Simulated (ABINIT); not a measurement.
# BaO (Fm-3m) in ABINIT: further runs

One crystal, BaO, is run at these levels: PBE, LDA; tasks: single point.

All numbers are computed with ABINIT 10.8.3 (patched build); they aren't measurements. Logs are shortened: lines on timing, memory, paths and dates and some standing lists are left out, and cuts for length are marked. The log counts tension as positive stress, the text compression.

### 1 Starting point

The structure is cubic, space group Fm-3m (No. 225). Conventional cell: a = 5.500 Å, b = 5.500 Å, c = 5.500 Å, α = 90.00°, β = 90.00°, γ = 90.00°. Ba (site symmetry m-3m) has 6 O at 2.75 Å as nearest neighbours. O (site symmetry m-3m) is surrounded by 6 Ba at 2.75 Å.

### 2 Single point, PBE

File run.abi:

```
pp_dirpath "./"
pseudos "Ba.GGA_PBE-JTH.xml, O.GGA_PBE-JTH.xml"

acell 3.8890872965 3.8890872965 3.8890872965 Angstrom
rprim
     0.0000000000     0.7071067812     0.7071067812
     0.7071067812     0.0000000000     0.7071067812
     0.7071067812     0.7071067812     0.0000000000
ntypat 2
znucl 56 8
natom 2
typat 1 2
xcart
     0.0000000000     0.0000000000     0.0000000000
     2.7500000000     2.7500000000     2.7500000000 Angstrom

ecut 28.0
pawecutdg 50.0
pawxcdev 0

kptopt 1
ngkpt 8 8 8
nshiftk 1
shiftk 0.0 0.0 0.0

ixc 11

nband 12
occopt 3
tsmear 0.05 eV

nstep 100
tolvrs 1.0e-9

iomode 3
prtwf 0
prtden 0
prteig 0
prtebands 0
```

Potentials or basis: JTH PAW PBE v2.0.

Run with:

```bash
abinit run.abi > log 2>&1
```

run.abo:

```text
.Version 10.8.3 of ABINIT
 Symmetries : space group Fm -3 m (#225); Bravais cF (face-center cubic)
================================================================================
 Values of the parameters that define the memory need of the present run
     intxc =       0    ionmov =       0      iscf =      17    lmnmax =      18
     lnmax =       6     mgfft =      36  mpssoang =       3    mqgrid =    3001
     natom =       2  nloc_mem =       2    nspden =       1   nspinor =       1
    nsppol =       1      nsym =      48    n1xccc =       1    ntypat =       2
    occopt =       3   xclevel =       2
       mpw =        2003          nfft =       46656          nkpt =          29
 PAW method is used; the additional fine FFT grid is defined by:
   mgfftf=        48    nfftf =    110592
================================================================================
================================================================================

--------------------------------------------------------------------------------
------------- Echo of variables that govern the present computation ------------
--------------------------------------------------------------------------------
 -outvars: echo values of preprocessed input variables --------
            acell      7.3493098701E+00  7.3493098701E+00  7.3493098701E+00 Bohr
              amu      1.37327000E+02  1.59994000E+01
             ecut      2.80000000E+01 Hartree
              ixc          11
         kptrlatt        8    0    0      0    8    0      0    0    8
          kptrlen      5.87944790E+01
            natom           2
            nband          12
            ngfft          36      36      36
          ngfftdg          48      48      48
             nkpt          29
            nstep         100
             nsym          48
           ntypat           2
           occopt           3
        pawecutdg      5.00000000E+01 Hartree
         pawxcdev           0
           prtden           0
        prtebands           0
           prteig           0
            prtwf           0
            rprim      0.0000000000E+00  7.0710678120E-01  7.0710678120E-01
                       7.0710678120E-01  0.0000000000E+00  7.0710678120E-01
                       7.0710678120E-01  7.0710678120E-01  0.0000000000E+00
          spgroup         225
           tolvrs      1.00000000E-09
           tsmear      1.83746611E-03 Hartree
            typat      1  2
           useylm           1
           xangst      0.0000000000E+00  0.0000000000E+00  0.0000000000E+00
                       2.7500000000E+00  2.7500000000E+00  2.7500000000E+00
            xcart      0.0000000000E+00  0.0000000000E+00  0.0000000000E+00
                       5.1967468463E+00  5.1967468463E+00  5.1967468463E+00
             xred      0.0000000000E+00  0.0000000000E+00  0.0000000000E+00
                       5.0000000000E-01  5.0000000000E-01  5.0000000000E-01
            znucl       56.00000    8.00000

[... 130 lines left out ...]
    1       0.000000000000      0.000000000000      0.000000000000
    2       0.000000000000      0.000000000000      0.000000000000

 cartesian coordinates (angstrom) at end:
    1      0.00000000000000     0.00000000000000     0.00000000000000
    2      2.75000000003393     2.75000000003393     2.75000000003393

 cartesian forces (hartree/bohr) at end:
    1     -0.00000000000000    -0.00000000000000    -0.00000000000000
    2     -0.00000000000000    -0.00000000000000    -0.00000000000000
 frms,max,avg= 0.0000000E+00 0.0000000E+00   0.000E+00  0.000E+00  0.000E+00 h/b

 cartesian forces (eV/Angstrom) at end:
    1     -0.00000000000000    -0.00000000000000    -0.00000000000000
    2     -0.00000000000000    -0.00000000000000    -0.00000000000000
 frms,max,avg= 0.0000000E+00 0.0000000E+00   0.000E+00  0.000E+00  0.000E+00 e/A
 length scales=  7.349309870132  7.349309870132  7.349309870132 bohr
              =  3.889087296500  3.889087296500  3.889087296500 angstroms
 Fermi (or HOMO) energy (hartree) =   0.13109   Average Vxc (hartree)=  -0.36995
 Eigenvalues (hartree) for nkpt=  29  k points:
 kpt#   1, nband= 12, wtk=  0.00195, kpt=  0.0000  0.0000  0.0000 (reduced coord)
  -0.85694   -0.45886   -0.28603   -0.28603   -0.28603    0.08012    0.08012    0.08012
   0.22892    0.26720    0.26720    0.26720
      occupation numbers for kpt#   1
   2.00000    2.00000    2.00000    2.00000    2.00000    2.00000    2.00000    2.00000
   0.00000    0.00000    0.00000    0.00000
 prteigrs : prtvol=0 or 1, do not print more k-points.

--- !EnergyTerms
iteration_state     : {dtset: 1, }
comment             : Components of total free energy in Hartree
kinetic             :  1.67413942140254E+01
hartree             :  7.20737608582154E+00
xc                  : -1.26308904421442E+01
Ewald energy        : -3.62875665569846E+01
psp_core            :  3.77804017661215E+00
local_psp           : -2.28117974715304E+01
PAW spherical_terms :  1.92165279734316E+00
internal            : -4.20817911968570E+01
'-kT*entropy'       : -6.32488990193157E-12
total_energy        : -4.20817911968633E+01
total_energy_eV     : -1.14510387418057E+03
...

--- !EnergyTermsDC
iteration_state     : {dtset: 1, }
comment             : '"Double-counting" decomposition of free energy'
band_energy         : -4.10296842245229E+00
Ewald energy        : -3.62875665569846E+01
psp_core            :  3.77804017661215E+00
xc_dc               : -7.67275591089991E+00
PAW spherical_terms :  2.20345701816523E+00
internal            : -4.20817936955594E+01
'-kT*entropy'       : -6.32488990193157E-12
total_energy_dc     : -4.20817936955657E+01
total_energy_dc_eV  : -1.14510394217373E+03
...

--- !EnergyTermsWithPAWCore
iteration_state     : {dtset: 1, }
comment             : 'Components of total free energy, including PAW core contributions'
Total energy        : -8.21099864980819E+03
Total energy DC     : -8.21099865230689E+03
Total energy (eV)   : -2.23432655725159E+05
Total energy DC (eV): -2.23432655793152E+05
...

 Cartesian components of stress tensor (hartree/bohr^3)
  sigma(1 1)= -1.44158590E-04  sigma(3 2)=  0.00000000E+00
  sigma(2 2)= -1.44158590E-04  sigma(3 1)=  0.00000000E+00
  sigma(3 3)= -1.44158590E-04  sigma(2 1)=  0.00000000E+00

-Cartesian components of stress tensor (GPa)         [Pressure=  4.2413E+00 GPa]
- sigma(1 1)= -4.24129214E+00  sigma(3 2)=  0.00000000E+00
- sigma(2 2)= -4.24129214E+00  sigma(3 1)=  0.00000000E+00
- sigma(3 3)= -4.24129214E+00  sigma(2 1)=  0.00000000E+00

== END DATASET(S) ==============================================================
================================================================================

 -outvars: echo values of variables after computation  --------
            acell      7.3493098701E+00  7.3493098701E+00  7.3493098701E+00 Bohr
           etotal     -4.2081793696E+01
            fcart     -0.0000000000E+00 -0.0000000000E+00 -0.0000000000E+00
                      -0.0000000000E+00 -0.0000000000E+00 -0.0000000000E+00
            rprim      0.0000000000E+00  7.0710678120E-01  7.0710678120E-01
                       7.0710678120E-01  0.0000000000E+00  7.0710678120E-01
                       7.0710678120E-01  7.0710678120E-01  0.0000000000E+00
           strten     -1.4415858961E-04 -1.4415858961E-04 -1.4415858961E-04
                       0.0000000000E+00  0.0000000000E+00  0.0000000000E+00
           xangst      0.0000000000E+00  0.0000000000E+00  0.0000000000E+00
                       2.7500000000E+00  2.7500000000E+00  2.7500000000E+00
             xred      0.0000000000E+00  0.0000000000E+00  0.0000000000E+00
                       5.0000000000E-01  5.0000000000E-01  5.0000000000E-01
 Calculation completed.
```

Run time: 23 s. Hardware: 1 thread of Intel Xeon Platinum 8488C (Sapphire Rapids), shared host; peak memory 0.13 GiB.

Results:

* Free energy: -1145.1039 eV
* Pressure: 4.2 GPa
* Band gap on the k mesh: 1.92 eV, direct
* Valence electrons inside the program's atomic spheres: Ba 6.54; O 4.51

Caveat: this set's barium file shifts pressures by 1.5 GPa and gaps by 0.1 eV against other sets; spin-orbit coupling is left out, which moves the levels of the heavy elements.

### 3 Single point, LDA

run.abi, as its differences from that of step 2:

```diff
@@ -18,3 +18,2 @@
 pawecutdg 50.0
-pawxcdev 0
 
@@ -25,3 +24,3 @@
 
-ixc 11
+ixc 7
```

Potentials or basis: JTH PAW PBE v2.0.

Run with:

```bash
abinit run.abi > log 2>&1
```

Run time: 19 s. Hardware: 1 thread of Intel Xeon Platinum 8488C (Sapphire Rapids), shared host; peak memory 0.11 GiB.

Results (log left out):

| Quantity | Value |
| --- | --- |
| Free energy | -1148.8380 eV |
| Pressure | -1.6 GPa |
| Band gap on the k mesh | 1.78 eV, direct |
| Valence electrons inside the program's atomic spheres | Ba 6.52; O 4.48 |

Levels at points of the mesh, in eV from the valence-band top:
```csv
k point,band 5,band 6,band 7,band 8,band 9,band 10,band 11,band 12
"(0.00, 0.00, 0.00)",-10.22,-0.42,-0.42,-0.42,3.41,4.62,4.62,4.62
"(0.50, 0.00, 0.00)",-10.35,-2.15,-1.60,-1.60,4.87,7.22,7.22,8.02
"(0.50, 0.50, 0.00)",-10.86,-0.20,-0.20,0.00,1.78,6.05,9.05,9.24
```

Caveat: this set's barium file shifts pressures by 1.5 GPa and gaps by 0.1 eV against other sets; the PAW data sets were made with another functional, which shifts forces and pressure a little; spin-orbit coupling is left out, which moves the levels of the heavy elements.
